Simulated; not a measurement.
Set up this calculation, as the native input.

```yaml
Task: single point
Functional: PBE
Potentials_or_basis: built-in PAW
Cutoff: "420 eV (not typed: the program's choice for these potentials)"
k_mesh: 7 × 7 × 6
Occupations: fermi-dirac, width 0.05 eV
Spin: no spin polarisation
```

CaGa:

```xyz
4
Lattice="2.1248 -5.6663 0.0000 2.1248 5.6663 0.0000 0.0000 0.0000 4.3282" Properties=species:S:1:pos:R:3 pbc="T T T"
Ga    2.1248   -4.9297    1.0820
Ga    2.1248    4.9297    3.2461
Ca    2.1248   -1.6357    1.0820
Ca    2.1248    1.6357    3.2461
```

The cell comes from a database or a generator and needn't be the stable form of this composition.

These files were run (other wordings do the same):

input.yaml

```yaml
crystal:
  lattice:
    - [2.1247504, -5.6663137718, 0.0]
    - [2.1247504, 5.6663137718, 0.0]
    - [0.0, 0.0, 4.32819242]
  atoms:
    - { symbol: Ga, position: [0.93500502, 0.06499498, 0.25] }
    - { symbol: Ga, position: [0.06499498, 0.93500502, 0.75] }
    - { symbol: Ca, position: [0.64433862, 0.35566138, 0.25] }
    - { symbol: Ca, position: [0.35566138, 0.64433862, 0.75] }
hamiltonian:
  xc: pbe
  pseudopotentials: { kind: paw }
kpoints:
  mp_grid: { grid: [7, 7, 6] }
scf:
  occupations: { method: fermi_dirac, width: 0.05 }
output:
  forces: true
  stress: true
  eigenvalues: true
  write_density: true
  write_potential: true
  elf: true
  volumetric_format: npy
```

Potentials or basis: built-in PAW.

Run with:

```console
$ dft run input.yaml --threads 2 --pin off --max-ram 5120MiB --backend cpu --events-out ev --progress --plain --runs-dir out
```

Results of the run:

| Property | Result |
| --- | --- |
| Pressure | 0.8 GPa |
| Largest force | 0.146 eV/Å |
| Band gap on the k mesh | none (metal or under the smearing width) |

It took 4.8 s on 2 threads of AMD EPYC 7B13 (Zen 3), on a shared host, peak memory 0.53 GiB.
